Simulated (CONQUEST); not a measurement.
## LiBi under changes of volume

One of the cells (23.816 Å³/atom); the others are scaled copies at fixed shape and fractional positions:

```
CELL_PARAMETERS angstrom
3.32059 0.00000 0.00000
0.00000 3.32059 0.00000
0.00000 0.00000 4.31979
ATOMIC_POSITIONS crystal
Bi 0.00000 0.00000 0.00000
Li 0.50000 0.50000 0.50000
```

The cell comes from a database or a generator and needn't be the stable form of this composition.

- Program: CONQUEST 1.3
- Functional: PBE
- Potentials or basis: PseudoDojo NC PBE, DZP, grid of 32 × 32 × 48 points
- k mesh: 8 × 8 × 6
- Occupations: fermi-dirac, width 0.05 eV
- Spin: no spin polarisation

```csv
volume (Å³/atom),energy over the lowest point (meV/atom),pressure (GPa)
22.387,30.38,4.4
22.863,18.63,3.5
23.339,9.82,2.5
23.816,?,?
24.292,1.31,0.8
24.768,0.00,0.1
25.245,0.89,-0.7
```

Problem. What does the run at 23.816 Å³/atom give?

Solution. Energy over the lowest point 4.44 meV/atom; pressure 1.3 GPa.

Worked out: A Birch-Murnaghan fit of order 3 (a polynomial in V^(-2/3)) to the other rows has its minimum at 24.80 Å³/atom with B0 = V·E''(V) = 31 GPa (rough, since the energies scatter) at fixed shape and positions, which overstates the stiffness. It gives 4.32 meV/atom at 23.816 Å³/atom, against the run's 4.44, and -dE/dV = 1.5 GPa, against 1.3.

Energies are extrapolated to zero smearing.

Caveats: the basis of atomic orbitals isn't converged, which shifts pressures, moduli and gaps.

Run times: 7 timed runs behind this (PBE equation of state) needed 21 to 24 s of wall time each (median 22 s), on one thread of AMD EPYC 9R45 (Zen 5). Launch command: `Conquest`. The hosts were shared, so the times are rough.
